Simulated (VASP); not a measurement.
A run of VASP 6.6.1 is set up as follows.

The input INCAR:

```
ALGO     = Normal         # electronic algorithm
EDIFF    = 1E-7           # SCF threshold, eV
ENCUT    = 520            # plane-wave cutoff, eV
GGA      = PE             # functional
ISIF     = 2              # what is computed and relaxed
ISMEAR   = 0              # smearing method
ISPIN    = 2              # spin polarisation
LASPH    = True           # aspherical terms in the spheres
LCHARG   = False          # write CHGCAR
LMAXMIX  = 6              # l up to which the mixer works
LORBIT   = 11             # projections on sites
LREAL    = False          # projectors in reciprocal space
LWAVE    = False          # write WAVECAR
MAGMOM   = 7.53 0 0 0 0   # initial moments
NBANDS   = 34             # bands
NELM     = 150            # most SCF steps
PREC     = Accurate       # precision mode
SIGMA    = 0.02           # smearing width, eV
```

Contents of KPOINTS:

```
k-points
0
Gamma
  8 8 8
```

Contents of POSCAR:

```
EuHfO3
1.0
    4.1441389824      0.0000000000      0.0000000000
    0.0000000000      4.1441389824      0.0000000000
    0.0000000000      0.0000000000      4.1441389824
Eu Hf O
1 1 3
Direct
    0.5000000000      0.5000000000      0.5000000000
    0.0000000000      0.0000000000      0.0000000000
    0.5000000000      0.0000000000      0.0000000000
    0.0000000000      0.5000000000      0.0000000000
    0.0000000000      0.0000000000      0.5000000000
```

Potentials or basis: VASP PAW PBE potentials, release 64 (Eu, Hf_pv, O).

Launch:

```console
$ cat potpaw_PBE.64/Eu/POTCAR potpaw_PBE.64/Hf_pv/POTCAR potpaw_PBE.64/O/POTCAR > POTCAR
$ mpirun -np 1 vasp_std > vasp.out
```

(1) Predict the site moments.

(2) Predict the net moment.

Answers

(1) Eu +6.67; Hf +0.03; O -0.01 μB.

(2) 7.00 μB per cell.

Caveat: a cell with one magnetic atom can't hold antiferromagnetic order, which such compounds often take.

Timing: the PBE single point behind this (5 atoms in its input) needed 3.3 min of wall time on one MPI rank of Intel Xeon Platinum 8488C (Sapphire Rapids). The host was shared, so the time is rough.
